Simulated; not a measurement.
**Ir (Fm-3m), rigid cleavage**

These are results of DFT PBE, scalar-relativistic, plane waves, PAW, not measurements. Cutoff 420 eV, Γ-centred 20×20×4 k-points, Gaussian smearing of 0.15 eV. Spin–orbit coupling is left out, which can shift energies with elements as heavy as these. No spin polarisation. Energies are free energies at this smearing, counted from the undisturbed cell; pressure is positive in compression.

Reference structure (as given, not relaxed at this level; it stands at 9.0 GPa):

```xyz
6
Lattice="1.9197 -1.9197 0.0000 1.9197 0.0000 -1.9197 7.6788 7.6788 7.6788" Properties=species:S:1:pos:R:3 pbc="T T T"
Ir    3.1994   -0.6400   -0.6400
Ir    7.0388    7.0388    7.0388
Ir    3.1994    1.2797    1.2797
Ir    7.0388    3.1994    3.1994
Ir    3.1994    3.1994    3.1994
Ir    7.0388    5.1191    5.1191
```

The cut lies on the cell's a–b face, a (1 1 1) plane (indices in the standard cell, whose axes needn't be the Cartesian ones shown) of area 6.38 Å², between layers 2.22 Å apart. Vector c is lengthened by d along the normal with the atoms' Cartesian places fixed: one unrelaxed cut a cell. The cell is metallic on the mesh throughout. At 9 GPa the given cell is far from its own equilibrium, so these figures belong to a strongly strained crystal.

```
d (Å) energy (J/m²)
-0.30           2.01
-0.15           0.50
 0.00           0.00
 0.25           0.37
 0.50           1.29
 0.75           2.21
 1.00           2.95
 1.50           3.86
 2.00           4.26
 3.00           4.47
 4.50           4.50
 6.00           4.50
```

Q: Predict the traction dE/dd (GPa) at each point.

A:
| d (Å) | traction dE/dd (GPa) |
| --- | --- |
| -0.30 | -146.2 |
| -0.15 | -61.5 |
| 0.00 | -9.0 |
| 0.25 | 31.2 |
| 0.50 | 38.8 |
| 0.75 | 33.7 |
| 1.00 | 25.5 |
| 1.50 | 12.0 |
| 2.00 | 4.8 |
| 3.00 | 0.6 |
| 4.50 | 0.0 |
| 6.00 | 0.0 |

Cost: 12 runs of about 12 core-minutes in all, on Oxide Virtual Turin-like Processor (Zen 5) (shared hosts).